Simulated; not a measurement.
**LaSc3B4O12: field gradients at two levels of theory**

Cell: a Materials Project structure (computed, not necessarily an observed phase).

Space group R32:H (No. 155); a = 9.8334, c = 7.9335 Å, γ = 120.00°.

| site | Wyckoff | site symmetry | x | y | z |
| --- | --- | --- | --- | --- | --- |
| La | 3b | 32 | 0.0000 | 0.0000 | 0.5000 |
| Sc | 9e | .2 | 0.5487 | 0.5487 | 0.5000 |
| B5 | 3a | 32 | 0.0000 | 0.0000 | 0.0000 |
| B6 | 9d | .2 | 0.1159 | 0.7826 | 0.3333 |
| O9 | 9d | .2 | 0.5265 | 0.1931 | 0.3333 |
| O10 | 9d | .2 | 0.0773 | 0.3333 | 0.3333 |
| O13 | 18f | 1 | 0.2128 | 0.1924 | 0.3179 |

One atom of each set is listed; the run and its k-mesh use a cell of 20 atoms with edges of 6.26, 6.26, 6.26 Å.

First run. All values are calculated (DFT, PBE, plane waves and PAW, scalar-relativistic, 420 eV cutoff, Γ-centred 4×4×4 k-points, Fermi–Dirac smearing 0.02 eV), not measured.

```tsv
site	V_zz (10²¹ V/m²)	η
La	-7.09	0.00
Sc	-1.57	0.16
B5	2.68	0.00
B6	2.61	0.07
O9	-6.26	0.83
O10	-5.13	0.97
O13	-5.49	0.89
```

Second run. The same atoms and settings, except that the functional is r2SCAN and the cutoff is 500 eV.

Problem. Given the first result, estimate the second.

Solution. 

| site | V_zz | η | change of V_zz |
| --- | --- | --- | --- |
| La | -7.29 | 0.00 | -0.20 |
| Sc | -1.56 | 0.18 | +0.01 |
| B5 | 2.81 | 0.00 | +0.13 |
| B6 | 2.74 | 0.07 | +0.13 |
| O9 | -6.32 | 0.83 | -0.06 |
| O10 | -5.23 | 0.95 | -0.10 |
| O13 | -5.54 | 0.91 | -0.05 |

The largest change of V_zz is on La, from -7.09 to -7.29. In per cent, |V_zz| changes by +3 on La, -1 on Sc, +5 on B, +1 to +2 on O (all sites that start above 0.5).

Without spin–orbit coupling (the program notes it for La) the gradients can shift by some per cent, and by up to a factor of two, as the program warns.
For the first run: At this cell the principal stresses reach 5 GPa in size with PBE, which can matter for small gradients. The largest force is 0.3 eV/Å, so the atoms aren't at the calculated equilibrium and relaxing them would move these values.

Cost: of two timed runs behind this (inputs of 20 atoms), the shorter took 17 s of wall time and the longer 31 s, on one thread of AMD EPYC 9R45 (Zen 5). Launch command: `dft run input.yaml --threads 1 --pin off --max-ram 2560MiB --backend cpu --events-out ev --progress --plain --runs-dir out`. The hosts were shared, so the times are rough. The program was a development build.
